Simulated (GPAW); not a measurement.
V:

```
V
1.0
    -1.51435    1.51435    1.51435
     1.51435   -1.51435    1.51435
     1.51435    1.51435   -1.51435
V
1
Direct
  0.00000 0.00000 0.00000
```

```yaml
Program: GPAW 26.7.0
Task: relaxation of cell and atoms
Functional: BLYP
Dispersion: D4
Potentials_or_basis: PAW data sets generated in the run's folder for this functional
Cutoff: 600 eV
Basis: pw
k_mesh: 12 × 12 × 12
Occupations: fermi-dirac, width 0.05 eV
Spin: collinear spin, ferromagnetic start
Starting_moments: "[2.0] μB"
```

At the start: pressure -7.5 GPa; volume 13.89 Å³/atom.

Q: Where does the relaxation end?

A: Over 3 steps the energy falls by 15.4 meV/atom and the volume is 13.26 Å³/atom (-4.5 %); space group Im-3m (No. 229, to 0.05 Å); moment 0.00 μB per cell.

Step by step:
```
step  energy change (eV)  largest force (eV/Å)  pressure (GPa)  volume (Å³)
   1              0.0000                0.0000           -7.48        13.89
   2             -0.0129                0.0000           -3.08        13.51
   3             -0.0154                0.0000            0.13        13.26
```

Final structure:
```cif
data_structure
_symmetry_space_group_name_H-M 'P 1'
_symmetry_Int_Tables_number 1
_cell_length_a 2.5827
_cell_length_b 2.5827
_cell_length_c 2.5827
_cell_angle_alpha 109.471
_cell_angle_beta 109.471
_cell_angle_gamma 109.471
_cell_volume 13.26
loop_
_atom_site_label
_atom_site_type_symbol
_atom_site_fract_x
_atom_site_fract_y
_atom_site_fract_z
_atom_site_occupancy
V1 V 0.00000 0.00000 0.00000 1
```

Caveat: each step starts from the last one's moments, so a moment once lost doesn't come back; the real-space grid changes only in steps as the cell moves; pairwise dispersion overbinds metals, which lowers pressure and volume.

Cost: the BLYP+D4 cell relaxation behind this took 52 s of wall time on one thread of Arm Neoverse V1. The host was shared with other jobs, which can slow a run.
